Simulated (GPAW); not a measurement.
# PbO (Litharge) (P4/nmm) in GPAW: settings compared

One crystal, PbO (Litharge), is run at these levels: LDA, PBE; tasks: single point.

All numbers are computed with GPAW 26.7.0; they aren't measurements. Logs are shortened: lines on timing, memory, paths and dates and some standing lists are left out, and cuts for length are marked. The log counts tension as positive stress, the text compression.

### 1 Starting point

The structure is tetragonal, space group P4/nmm (No. 129). Conventional cell: a = 3.990 Å, b = 3.990 Å, c = 5.010 Å, α = 90.00°, β = 90.00°, γ = 90.00°. Pb (site symmetry 4mm) has 4 O at 2.33 Å as nearest neighbours. Around O (site symmetry -4m2) lie 4 Pb at 2.33 Å.

### 2 Single point, LDA

run.py

```python
from ase import Atoms
from ase.dft.bandgap import bandgap
from ase.io import write
from ase.units import GPa
from gpaw import GPAW, PW

atoms = Atoms(['Pb', 'Pb', 'O', 'O'],
              cell=[[3.99, 0.0, 0.0],
                    [0.0, 3.99, 0.0],
                    [0.0, 0.0, 5.01]],
              scaled_positions=[[0.5, 0.0, 0.76],
                                [0.0, 0.5, 0.24],
                                [0.5, 0.5, 0.0],
                                [0.0, 0.0, 0.0]],
              pbc=True)

calc = GPAW(mode=PW(550),
            xc='LDA',
            kpts={'size': (6, 6, 5), 'gamma': True},
            occupations={'name': 'fermi-dirac', 'width': 0.05},
            nbands=33,
            maxiter=120,
            txt='gpaw.txt')
atoms.calc = calc
energy = atoms.get_potential_energy()
forces = atoms.get_forces()
stress = atoms.get_stress()
calc.write('gs.gpw')
write('result.traj', atoms)
print(f'Energy: {energy:.6f} eV')
print('Forces (eV/A):')
print(forces.round(4))
print('Stress (GPa):', (stress / GPa).round(3))
print('Fermi level:', round(calc.get_fermi_level(), 4), 'eV')
print(f'Gap: {bandgap(calc)[0]:.4f} eV, direct: {bandgap(calc, direct=True)[0]:.4f} eV')
```

Potentials or basis: the program's PAW data sets (release 1.2.1) made for this functional, pw.

The run is started by

```
> OMP_NUM_THREADS=1 python run.py
```

gpaw.txt:

```text
__  _  _
 | _ |_)|_||  |
 |__||  | ||/\| - 26.7.0

Input parameters:
  mode=PW(ecut=550.0),
  kpts=MonkhorstPack(size=(6, 6, 5), gamma=True),
  maxiter=120,
  nbands=33,
  occupations=Occupations(name='fermi-dirac', width=0.05),
  xc=XC(name='LDA')

Diagonalizing LCAO Hamiltonian
Converting LCAO to pw mode
   .---------.
  /|         |
 * |         |
 | |  Pb     |
 | |         |
 | |         |
 |Pb---------.
 |/    O    /
 O---------*

Atoms  # Å, Bohr magnetons
|   | symbol |        x |        y |        z |    initial magnetic moments |
|---|--------|----------|----------|----------|-----------------------------|
| 0 |     Pb | 1.995000 | 0.000000 | 3.807600 | ( 0.0000,  0.0000,  0.0000) |
| 1 |     Pb | 0.000000 | 1.995000 | 1.202400 | ( 0.0000,  0.0000,  0.0000) |
| 2 |      O | 1.995000 | 1.995000 | 0.000000 | ( 0.0000,  0.0000,  0.0000) |
| 3 |      O | 0.000000 | 0.000000 | 0.000000 | ( 0.0000,  0.0000,  0.0000) |

Unit cell  # Å
| periodic |        x |        y |        z |  lengths |    angles |
|----------|----------|----------|----------|----------|-----------|
|      yes | 3.990000 | 0.000000 | 0.000000 | 3.990000 | 90.000000 |
|      yes | 0.000000 | 3.990000 | 0.000000 | 3.990000 | 90.000000 |
|      yes | 0.000000 | 0.000000 | 5.010000 | 5.010000 | 90.000000 |

Number of symmetries: 8
Symmetry operations  # r_c * U_cc + t_c -> r_c
|   | kind |            matrix            |
|---|------|------------------------------|
| 0 |  E   |  1, 0, 0,  0, 1, 0,  0, 0, 1 |
| 1 |  σ   |  1, 0, 0,  0,-1, 0,  0, 0, 1 |
| 2 |  C2  |  0, 1, 0,  1, 0, 0,  0, 0,-1 |
| 3 |  S4  |  0, 1, 0, -1, 0, 0,  0, 0,-1 |
| 4 |  S4  |  0,-1, 0,  1, 0, 0,  0, 0,-1 |
| 5 |  C2  |  0,-1, 0, -1, 0, 0,  0, 0,-1 |
| 6 |  σ   | -1, 0, 0,  0, 1, 0,  0, 0, 1 |
| 7 |  C2  | -1, 0, 0,  0,-1, 0,  0, 0, 1 |

BZ-sampling:
  Number of BZ points: 180
  Number of IBZ points: 30

  Monkhorst-Pack size: [6, 6, 5]
  Monkhorst-Pack shift: [0.08333333333333333, 0.08333333333333333, 0.0]

K-points  # in reciprocal-cell coordinates
|     |                                coordinates |     weight |
|-----|--------------------------------------------|------------|
|   0 | (  0.00000000,   0.00000000,   0.00000000) | 0.00555556 |
|   1 | (  0.00000000,   0.00000000,   0.20000000) | 0.01111111 |
|   2 | (  0.00000000,   0.00000000,   0.40000000) | 0.01111111 |
|   3 | (  0.16666667,   0.00000000,   0.00000000) | 0.02222222 |
|   4 | (  0.16666667,   0.00000000,   0.20000000) | 0.04444444 |
|   5 | (  0.16666667,   0.00000000,   0.40000000) | 0.04444444 |
|   6 | (  0.16666667,   0.16666667,   0.00000000) | 0.02222222 |
|   7 | (  0.16666667,   0.16666667,   0.20000000) | 0.04444444 |
|   8 | (  0.16666667,   0.16666667,   0.40000000) | 0.04444444 |
|   9 | (  0.33333333,   0.00000000,   0.00000000) | 0.02222222 |
| ... |                                            |            |
|  29 | (  0.50000000,   0.50000000,   0.40000000) | 0.01111111 |

Plane wave coefficients: 2353
Cutoff: 550.0 eV

Spin-components: 1 (collinear spins)
Bands:           33
Projectors:      22
Spin-degeneracy: 2
Datatype:        complex128

Parallelization:
  kpt:    1
  domain: 1
  band:   1

Density:
  Valence electrons: 40.0
  Components: 1
  Grid points: [24 24 28]
  Charge: 0.0  # |e|

Potential:
  Grid points: [24 24 28]

species:
  Pb:
    name:    Lead
    Z:       82.0
    valence: 14
    core:    68
    charge:  0.0  # [|e|]
    compensation charges:
      type: gauss
      rc: 0.38  # [Å]
      lmax: 2
    cutoffs:
      filter: 2.36  # [Å]
      core: 2.43  # [Å]
    projectors
    | kind |    occ | energy [eV] | rcut [Å] |
    |------|--------|-------------|----------|
    |   6s |  2.000 |     -12.249 |    1.259 |
    |   6p |  2.000 |      -3.713 |    1.275 |
    |   5d | 10.000 |     -21.326 |    1.217 |
    |    s |        |      14.962 |    1.259 |
    |    p |        |      23.498 |    1.275 |
    |    d |        |       5.885 |    1.217 |

    Using partial waves for Pb as LCAO basis

  O:
    name:    Oxygen
    Z:       8.0
    valence: 6
    core:    2
    charge:  0.0  # [|e|]
    compensation charges:
      type: gauss
      rc: 0.21  # [Å]
      lmax: 2
    cutoffs:
      filter: 1.17  # [Å]
      core: 0.83  # [Å]
    projectors
    | kind |    occ | energy [eV] | rcut [Å] |
    |------|--------|-------------|----------|
    |   2s |  2.000 |     -23.752 |    0.688 |
    |   2p |  4.000 |      -9.195 |    0.598 |
    |    s |        |       3.459 |    0.688 |
    |    p |        |      18.016 |    0.598 |
    |    d |        |       0.000 |    0.619 |

    Using partial waves for O as LCAO basis

Reference energy: -1137997.683398  # eV

eigensolver:
  PPCG
  Converge bands: occupied
  niter=2

density mixing:
  MSR1-Mixer
  Pratt-step length: 0.05
  Maximum mixing coefficient: 0.75
  Old densities: 10
  SVD Regularization: 0.005
  Good broyden scale: 1.0
  Trust region scale: 1.0
  Backstep threshold: 4.0
  History deletion threshold: 6.0
  Fourier metric: weight=20.0, sigma=0.015

occupation numbers:
  Fermi-Dirac:
    width: 0.0500  # eV

poisson solver:
  ecut: 4400.0  # eV

xc functional:
  name: None

convergence criteria:
- Maximum [total energy] change in last 3 cyles: 0.0005 eV / valence electron
- Maximum integral of absolute [dens]ity change: 0.0001 electrons / valence electron
- Maximum integral of absolute [eigenst]ate change: 4e-08 eV^2 / valence electron
maximum number of iterations: 120

SCF iterations
|iter     | |      energy | eigst |  dens |
|---------|-|-------------|-------|-------|
|iter:   1| |  -28.906360 | +0.06 |       |
|iter:   2| |  -27.604888 | -1.30 | -0.98 |
|iter:   3| |  -25.087153 | -0.75 | -1.05 |
|iter:   4| |  -25.031958 | -2.74 | -1.52 |
|iter:   5| |  -25.007133 | -2.84 | -1.73 |
|iter:   6| |  -25.006665 | -3.72 | -2.61 |
|iter:   7| |  -25.006708c| -4.80 | -3.00 |
|iter:   8| |  -25.006658c| -5.22 | -3.25 |
|iter:   9| |  -25.006653c| -6.25 | -3.80 |
|iter:  10| |  -25.006653c| -7.15 | -4.32c|
|iter:  11| |  -25.006653c| -7.64c| -4.77c|

Converged in 11 steps
Energy contributions relative to reference atoms: (reference = -1137997.683398)

Energy contributions:
  Kinetic:          30.019487
  Coulomb:         -29.801452
  Zero:             -0.101069
  External:          0.000000
  Xc:              -25.123619
  Entropy:          -0.000001
  Spinorbit:         0.000000
  ----------------------------
  Free energy:     -25.006653
  Extrapolated:    -25.006653

dipole moment: (-28.011484, -28.011484, -28.153998)  # |e|*Ang

Fermi level: 5.762
Eigenvalues  # (at kpt = [0.000, 0.000, 0.000])
| band index |      eig [eV] | occ [0-2] |
|------------|---------------|-----------|
|          0 |       -12.828 |     2.000 |
|        ... |               |           |
|         12 |        -1.968 |     2.000 |
|         13 |        -1.490 |     2.000 |
|         14 |         0.972 |     2.000 |
|         15 |         0.972 |     2.000 |
|         16 |         3.533 |     2.000 |
|         17 |         3.600 |     2.000 |
|         18 |         3.600 |     2.000 |
|         19 |         5.191 |     2.000 |
|         20 |         7.524 |     0.000 |
|         21 |        10.606 |     0.000 |
|         22 |        10.686 |     0.000 |
|         23 |        10.686 |     0.000 |
|         24 |        11.655 |     0.000 |
|         25 |        11.655 |     0.000 |
|         26 |        12.595 |     0.000 |
|         27 |        13.181 |     0.000 |
|        ... |               |           |
|         32 |        21.238 |     0.000 |

Gap: 1.098 eV
Transition (v -> c):
  (s=0, k=0, n=19, [0.00, 0.00, 0.00]) -> (s=0, k=27, n=20, [0.50, 0.50, 0.00])
Direct/indirect transitions are different
Direct gap: 2.064 eV
Transition at: (s=0, k=27, n=19, [0.50, 0.50, 0.00])

Forces  # eV/Ang
|        x |       y |        z |
|----------|---------|----------|
|  0.00000 | 0.00000 |  0.66822 |  # Pb   0
|  0.00000 | 0.00000 | -0.66822 |  # Pb   1
| -0.00000 | 0.00000 |  0.00000 |  # O    2
|  0.00000 | 0.00000 |  0.00000 |  # O    3

Stress tensor  # eV/Ang^3
|        x |        y |        z |
|----------|----------|----------|
| 0.056868 | 0.000000 | 0.000000 |
| 0.000000 | 0.056868 | 0.000000 |
| 0.000000 | 0.000000 | 0.053930 |

# Writing to gs.gpw (mode='')
```

Wall time 34 s (1 thread of Intel Xeon at 2.60GHz (Ice Lake), shared host); peak memory 0.2 GiB.

The run converged, but some of its settings lie outside the range that counts as converged, so its numbers aren't taken as properties of the crystal.

What came out:

| Property | Result |
| --- | --- |
| Free energy | -25.0067 eV |
| Pressure | -9.0 GPa |
| Largest force | 0.668 eV/Å |
| Band gap on the k mesh | 1.10 eV, indirect (least direct gap 2.06 eV) |

Caveat: the cutoff is short for stress and forces, so pressures can be off by a GPa or more; spin-orbit coupling is left out, which as a rule narrows the gap of such compounds by several tenths of an eV; an odd mesh through Γ misses points on the zone boundary, where band edges often lie.

### 3 Single point, PBE

Changes to run.py since step 2:

```diff
@@ -16,5 +16,5 @@
 
-calc = GPAW(mode=PW(550),
-            xc='LDA',
-            kpts={'size': (6, 6, 5), 'gamma': True},
+calc = GPAW(mode=PW(650),
+            xc='PBE',
+            kpts={'size': (5, 5, 4), 'gamma': True},
             occupations={'name': 'fermi-dirac', 'width': 0.05},
```

Potentials or basis: GPAW PAW data sets (gpaw-data 1.2.1), pw.

The run is started by

```
> OMP_NUM_THREADS=1 python run.py
```

Wall time 33 s (1 thread of Arm Neoverse V2, shared host); peak memory 0.19 GiB.

The run converged. Its results:

| Quantity | Value |
| --- | --- |
| Free energy | -22.3507 eV |
| Pressure | 1.2 GPa |
| Largest force | 0.079 eV/Å |
| Band gap on the k mesh | 1.59 eV, indirect (least direct gap 2.39 eV) |

Forces in eV/Å, atoms in the order of the input:
```
Pb   0.000  0.000  0.079
Pb   0.000  0.000 -0.079
O    0.000  0.000  0.000
O    0.000  0.000  0.000
```

Stress tensor (GPa, compression positive):
```
1.47 0.00 0.00
0.00 1.47 0.00
0.00 0.00 0.69
```

Levels at points of the mesh, in eV from the valence-band top:
```csv
k point,band 16,band 17,band 18,band 19,band 20,band 21,band 22,band 23,band 24,band 25
"(0.00, 0.00, 0.00)",-4.21,-1.69,-1.62,-1.62,0.00,2.39,5.51,5.51,5.55,6.57
"(0.00, 0.00, 0.50)",-4.05,-1.73,-1.65,-1.65,-0.97,2.03,3.90,3.90,4.20,8.62
```

Caveat: the cutoff is short for stress and forces, so pressures can be off by a GPa or more; spin-orbit coupling is left out, which as a rule narrows the gap of such compounds by several tenths of an eV; an odd mesh through Γ misses points on the zone boundary, where band edges often lie.
